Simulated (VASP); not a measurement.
# MgSi (P4/mmm) in VASP: a series of runs

One crystal, MgSi, is run at these levels: HSE(alpha, omega); tasks: single point.

Everything below comes from runs of VASP 6.6.1. Logs are shortened: lines on timing, memory, paths and dates and some standing lists are left out, and cuts for length are marked.

### Step 1. The structure

It takes space group P4/mmm (No. 123, tetragonal). The conventional cell has a = 2.908 Å, b = 2.908 Å, c = 4.103 Å, α = 90.00°, β = 90.00°, γ = 90.00°. Around Si (site symmetry 4/mmm) lie 8 Mg at 2.90 Å and 4 Si at 2.91 Å. Around Mg (site symmetry 4/mmm) lie 8 Si at 2.90 Å and 4 Mg at 2.91 Å.

The cell comes from a database or a generator and needn't be the stable form of this composition.

### Step 2. Single point, HSE(alpha, omega)

POSCAR reads:

```
MgSi
1.0
    2.9083940000      0.0000000000      0.0000000000
    0.0000000000      2.9083940000      0.0000000000
    0.0000000000      0.0000000000      4.1034270000
Si Mg
1 1
Direct
    0.5000000000      0.5000000000      0.5000000000
    0.0000000000      0.0000000000      0.0000000000
```

INCAR.step1 reads:

```
PREC = Accurate
ENCUT = 520
EDIFF = 1E-5
ISMEAR = -1
SIGMA = 0.05
LREAL = False
LASPH = True
NELM = 60
ALGO = Normal
ISIF = 2
LWAVE = True
LCHARG = False
NBANDS = 10
GGA = PE
```

INCAR.step2 reads:

```
PREC = Accurate
ENCUT = 520
EDIFF = 1E-7
ISMEAR = -1
SIGMA = 0.05
LREAL = False
LASPH = True
NELM = 60
ALGO = Normal
ISIF = 2
LWAVE = False
LCHARG = False
GGA = PE
LHFCALC = True
HFSCREEN = 0.2
AEXX = 0.05
PRECFOCK = Fast
NBANDS = 10
ISTART = 1
```

KPOINTS reads:

```
regular mesh
0
Gamma
  5 5 4
```

Potentials or basis: VASP PAW PBE potentials, release 64 (Si, Mg).

Run with:

```bash
> cat potpaw_PBE.64/Si/POTCAR potpaw_PBE.64/Mg/POTCAR > POTCAR
> cp INCAR.step1 INCAR
> mpirun -np 1 vasp_std > vasp.out
> cp INCAR.step2 INCAR
> mpirun -np 1 vasp_std > vasp.out
```

OUTCAR:

```text
PREC = Accurate
   ENCUT = 520
   EDIFF = 1E-7
   ISMEAR = -1
   LREAL = False
   LASPH = True
   NELM = 60
   ISIF = 2
   GGA = PE
   LHFCALC = True
   HFSCREEN = 0.2
   AEXX = 0.05
   PRECFOCK = Fast
   ISTART = 1

 ion  position               nearest neighbor table
   1  0.500  0.500  0.500-   2 2.90   2 2.90   2 2.90   2 2.90   2 2.90   2 2.90   2 2.90   2 2.90

   2  0.000  0.000  0.000-   1 2.90   1 2.90   1 2.90   1 2.90   1 2.90   1 2.90   1 2.90   1 2.90

  LATTYP: Found a simple tetragonal cell.
 ALAT       =     2.9083940000
 C/A-ratio  =     1.4108910278

  Lattice vectors:

 A1 = (   2.9083940000,   0.0000000000,   0.0000000000)
 A2 = (   0.0000000000,   2.9083940000,   0.0000000000)
 A3 = (   0.0000000000,   0.0000000000,   4.1034270000)

Analysis of symmetry for initial positions (statically):
=====================================================================
 Subroutine PRICEL returns:
 Original cell was already a primitive cell.

 Routine SETGRP: Setting up the symmetry group for a
 simple tetragonal supercell.

 Subroutine GETGRP returns: Found 16 space group operations
 (whereof 16 operations were pure point group operations)
 out of a pool of 16 trial point group operations.

The static configuration has the point symmetry D_4h.

Analysis of symmetry for dynamics (positions and initial velocities):
=====================================================================
 Subroutine PRICEL returns:
 Original cell was already a primitive cell.

 Routine SETGRP: Setting up the symmetry group for a
 simple tetragonal supercell.

 Subroutine GETGRP returns: Found 16 space group operations
 (whereof 16 operations were pure point group operations)
 out of a pool of 16 trial point group operations.

The dynamic configuration has the point symmetry D_4h.

 Subroutine INISYM returns: Found 16 space group operations
 (whereof 16 operations are pure point group operations),
 and found     1 'primitive' translations

----------------------------------------------------------------------------------------

                                     Primitive cell

  volume of cell :      34.7099

  direct lattice vectors                    reciprocal lattice vectors
     2.908394000  0.000000000  0.000000000     0.343832369  0.000000000  0.000000000
     0.000000000  2.908394000  0.000000000     0.000000000  0.343832369  0.000000000
     0.000000000  0.000000000  4.103427000     0.000000000  0.000000000  0.243698743

  length of vectors
     2.908394000  2.908394000  4.103427000     0.343832369  0.343832369  0.243698743

  position of ions in fractional coordinates (direct lattice)
     0.500000000  0.500000000  0.500000000
     0.000000000  0.000000000  0.000000000

  ion indices of the primitive-cell ions
   primitive index   ion index
                 1           1
                 2           2

----------------------------------------------------------------------------------------

 KPOINTS: regular mesh

Automatic generation of k-mesh.
 Grid dimensions read from file:
 generate k-points for:    5    5    4

 Generating k-lattice:

  Cartesian coordinates                     Fractional coordinates (reciprocal lattice)
     0.068766474  0.000000000  0.000000000     0.200000000  0.000000000  0.000000000
     0.000000000  0.068766474  0.000000000     0.000000000  0.200000000  0.000000000
     0.000000000  0.000000000  0.060924686     0.000000000  0.000000000  0.250000000

  Length of vectors
     0.068766474  0.068766474  0.060924686

  Shift w.r.t. Gamma in fractional coordinates (k-lattice)
     0.000000000  0.000000000  0.000000000

 Subroutine IBZKPT returns following result:
 ===========================================

 Found     18 irreducible k-points:

 Following reciprocal coordinates:
            Coordinates               Weight
  0.000000  0.000000  0.000000      1.000000
  0.200000  0.000000  0.000000      4.000000
  0.400000  0.000000  0.000000      4.000000
  0.200000  0.200000  0.000000      4.000000
  0.400000  0.200000  0.000000      8.000000
  0.400000  0.400000  0.000000      4.000000
[... 10 lines left out ...]
  0.400000  0.200000  0.500000      8.000000
  0.400000  0.400000  0.500000      4.000000
   k-points           NKPTS =     18   k-points in BZ     NKDIM =    100   number of bands    NBANDS=     10
   number of dos      NEDOS =    301   number of ions     NIONS =      2
   total plane-waves  NPLWV =  18432
   dimension x,y,z NGX =    24 NGY =   24 NGZ =   32
   dimension x,y,z NGXF=    48 NGYF=   48 NGZF=   64
   ions per type =               1   1
   NGX,Y,Z   is equivalent  to a cutoff of  13.72, 13.72, 12.96 a.u.
   NGXF,Y,Z  is equivalent  to a cutoff of  27.44, 27.44, 25.93 a.u.
 SYSTEM =  unknown system
   PREC   = accura    normal or accurate (medium, high low for compatibility)
   ISTART =      1    job   : 0-new  1-cont  2-samecut
   ICHARG =      0    charge: 1-file 2-atom 10-const
   ISPIN  =      1    spin polarized calculation?
   LNONCOLLINEAR =      F non collinear calculations
   LSORBIT =      F    spin-orbit coupling
   LASPH  =      T    aspherical Exc in radial PAW
   ENCUT  =  520.0 eV  38.22 Ry    6.18 a.u.   5.41  5.41  7.63*2*pi/ulx,y,z
   NELM   =     60;   NELMIN=  2; NELMDL=  0     # of ELM steps
   EDIFF  = 0.1E-06   stopping-criterion for ELM
   LREAL  =      F    real-space projection
   EDIFFG = 0.1E-05   stopping-criterion for IOM
   NSW    =      0    number of steps for IOM
   IBRION =     -1    ionic relax: 0-MD 1-quasi-New 2-CG
   NFREE  =      0    steps in history (QN), initial steepest desc. (CG)
   ISIF   =      2    stress and relaxation
   ISYM   =      3    0-nonsym 1-usesym 2-fastsym
   POTIM  = 0.5000    time-step for ionic-motion
   TEBEG  =    0.0;   TEEND  =   0.0 temperature during run
   PSTRESS=    0.0 pullay stress
   NELECT =       6.0000    total number of electrons
   NUPDOWN=      -1.0000    fix difference up-down
   EMIN   =  10.00;   EMAX   =-10.00  energy-range for DOS
   EFERMI =   0.00;   METHOD = LEGACY
   ISMEAR =    -1;   SIGMA  =   0.05  broadening in eV -4-tet -1-fermi 0-gaus
   EFERMI_NEDOS =   21; number of points for ismear=-14 and -15
   IALGO  =     38    algorithm
   IMIX   =      1    mixing-type and parameters
     AMIX     =   0.40;   BMIX     =  1.00
     AMIX_MAG =   1.60;   BMIX_MAG =  1.00
  volume/ion in A,a.u.               =      17.35       117.12
  Fermi-wavevector in a.u.,A,eV,Ry     =   0.911957  1.723348 11.315488  0.831665
  Thomas-Fermi vector in A             =   2.036296
   LORBIT       =      0    0 simple, 1 ext, 2 COOP (PROOUT), +10 PAW based schemes
   GGA     = PE    functional components
   LHFCALC =     T    Hartree Fock is set to
   PRECFOCK=fast      Normal, Fast or Accurate (Low or Medium for compatibility)
   ENCUT4O =  -1.0   cutoff for four orbital integrals eV
   NKREDX  =     1    reduce k-point grid by
   NKREDY  =     1    reduce k-point grid by
   NKREDZ  =     1    reduce k-point grid by
   AEXX    =    0.0500 exact exchange contribution
   HFSCREEN=    0.2000 screening length (either q_TF or 0.3 A-1)
   HFSCREENC=   0.2000 screening length for correlation (either q_TF or 0.3 A-1)
   ENCUTFOCK=  -1.0 apply spherical cutoff to Coloumb kernel
   IVDW    =     0    specifies the selected vdW correction
   LEPSILON=     F    determine dielectric tensor
   LRPA    =     F    only Hartree local field effects (RPA)
 non-spin polarized calculation
  energy-cutoff  :      520.00
  volume of cell :       34.71
 maximum number of plane-waves:       952
 NGX is ok and might be reduce to    24
  NGX = 12; NGY = 12; NGZ = 18

 number of electron       6.0000000 magnetization

 Free energy of the ion-electron system (eV)
  ---------------------------------------------------
  ext. energy  EPLUGINS =         0.00000000
  ---------------------------------------------------
  free energy    TOTEN  =        -6.74181594 eV

  energy without entropy =       -6.72995237  energy(sigma->0) =       -6.73588416

 E-fermi :   6.1618     XC(G=0):  -9.5586

 val. band max:        6.0873051510   @ k =   0.2000   0.0000   0.2500
 cond. band min:       6.2499615732   @ k =   0.2000   0.2000   0.2500
 fundamental gap:      0.1626564221
 Fermi energy:         6.1617693155

 k-point     1 :       0.0000    0.0000    0.0000
  band No.  band energies     occupation
      1      -5.4366      2.00000
      2       3.2040      2.00000
      3       5.1728      2.00000
      4      10.6018      0.00000
      5      10.6018      0.00000
      6      11.6604      0.00000
      7      14.6461      0.00000
      8      18.8259      0.00000
      9      18.8259      0.00000
     10      19.2600      0.00000

 k-point     2 :       0.2000    0.0000    0.0000
  band No.  band energies     occupation
      1      -4.7506      2.00000
      2       3.8101      2.00000
      3       5.6727      1.99989
      4       5.9498      1.97156
      5      11.1373      0.00000
      6      13.6692      0.00000
      7      14.1637      0.00000
      8      15.5324      0.00000
      9      19.2452      0.00000
     10      19.4678      0.00000

 k-point     3 :       0.4000    0.0000    0.0000
  band No.  band energies     occupation
      1      -2.8157      2.00000
      2       1.2297      2.00000
      3       5.4357      2.00000
      4       7.8618      0.00000
      5       9.9908      0.00000
      6      11.5355      0.00000
      7      12.4603      0.00000
      8      15.6729      0.00000
      9      17.5452      0.00000
     10      19.3407      0.00000
[... 170 lines left out ...]
 k-point    17 :       0.4000    0.2000    0.5000
  band No.  band energies     occupation
      1      -1.2041      2.00000
      2       2.1293      2.00000
      3       2.7800      2.00000
      4       6.3221      0.07789
      5       8.9457      0.00000
      6      12.3962      0.00000
      7      13.3288      0.00000
      8      16.2958      0.00000
      9      17.9453      0.00000
     10      18.0456      0.00000

 k-point    18 :       0.4000    0.4000    0.5000
  band No.  band energies     occupation
      1       0.7135      2.00000
      2       3.9758      2.00000
      3       4.0685      2.00000
      4       4.9169      2.00000
      5       7.7478      0.00000
      6       8.2801      0.00000
      7       9.1767      0.00000
      8      13.0307      0.00000
      9      18.7429      0.00000
     10      19.8760      0.00000

------------------------ aborting loop because EDIFF is reached ----------------------------------------

  FORCE on cell =-STRESS in cart. coord.  units (eV):
  Direction    XX          YY          ZZ          XY          YZ          ZX
  --------------------------------------------------------------------------------------
  -------------------------------------------------------------------------------------
  Total       -0.2731555     -0.2731555      0.6193304      0.0000000     -0.0000000      0.0000000
  in kB      -12.6086123    -12.6086123     28.5877366      0.0000000     -0.0000000      0.0000000
  external PRESSURE =       1.1235040 kB  Pullay stress =       0.0000000 kB

 VOLUME and BASIS-vectors are now :
 -----------------------------------------------------------------------------
  energy-cutoff  :      520.00
  volume of cell :       34.71
      direct lattice vectors                 reciprocal lattice vectors
     2.908394000  0.000000000  0.000000000     0.343832369  0.000000000  0.000000000
     0.000000000  2.908394000  0.000000000     0.000000000  0.343832369  0.000000000
     0.000000000  0.000000000  4.103427000     0.000000000  0.000000000  0.243698743

 POSITION                                       TOTAL-FORCE (eV/Angst)
 -----------------------------------------------------------------------------------
      1.45420      1.45420      2.05171         0.000000      0.000000      0.000000
      0.00000      0.00000      0.00000         0.000000      0.000000      0.000000
 -----------------------------------------------------------------------------------
    total drift:                                0.000006      0.000000      0.000063

  FREE ENERGIE OF THE ION-ELECTRON SYSTEM (eV)
  ---------------------------------------------------
  free  energy   TOTEN  =        -6.7418159417 eV

  energy  without entropy=       -6.7299523712  energy(sigma->0) =       -6.73588416
```

It took 99 s on 1 thread of AMD EPYC 7R43 (Zen 3), shared host; peak memory 0.21 GiB.

Results:

```yaml
Free_energy: -6.7418 eV
Pressure: 0.1 GPa
Band_gap_on_the_k_mesh: none (metal or under the smearing width)
```

Stress tensor (GPa, compression positive):
```
-1.26  0.00  0.00
 0.00 -1.26  0.00
 0.00  0.00  2.86
```

Caveat: the k mesh is coarse (spacing up to 0.43 Å⁻¹), so the values aren't converged, least of all with exact exchange; the PAW data sets were made with another functional, which shifts forces and pressure a little.

### Step 3. Single point, HSE(alpha, omega)

POSCAR is that of step 2.

INCAR.step1 is that of step 2.

INCAR.step2: that of step 2 with these lines changed.

```diff
@@ -15,3 +15,3 @@
 HFSCREEN = 0.2
-AEXX = 0.05
+AEXX = 0.1
 PRECFOCK = Fast
```

KPOINTS is that of step 2.

Potentials or basis: VASP PAW PBE potentials, release 64 (Si, Mg).

Run with:

```bash
> cat potpaw_PBE.64/Si/POTCAR potpaw_PBE.64/Mg/POTCAR > POTCAR
> cp INCAR.step1 INCAR
> mpirun -np 1 vasp_std > vasp.out
> cp INCAR.step2 INCAR
> mpirun -np 1 vasp_std > vasp.out
```

Wall time 2.2 min (1 thread of AMD EPYC 7R43 (Zen 3), shared host); peak memory 0.23 GiB.

It converged, with:

```
Free energy            : -6.8938 eV
Pressure               : -0.1 GPa
Band gap on the k mesh : none (metal or under the smearing width)
```

Stress tensor (GPa, compression positive):
```
-1.67  0.00  0.00
 0.00 -1.67  0.00
 0.00  0.00  3.02
```

Levels at points of the mesh, in eV from the Fermi level:
```
           k point  band 1  band 2  band 3  band 4  band 5  band 6  band 7
(0.00, 0.00, 0.00)  -11.91   -3.08   -1.00    4.56    4.56    5.60    8.64
(0.00, 0.00, 0.50)  -10.87   -7.53    5.08    5.08    6.98    7.91    8.75
```

Caveat: the k mesh is coarse (spacing up to 0.43 Å⁻¹), so the values aren't converged, least of all with exact exchange; the PAW data sets were made with another functional, which shifts forces and pressure a little.

(Part 1 of 2 ends here.)
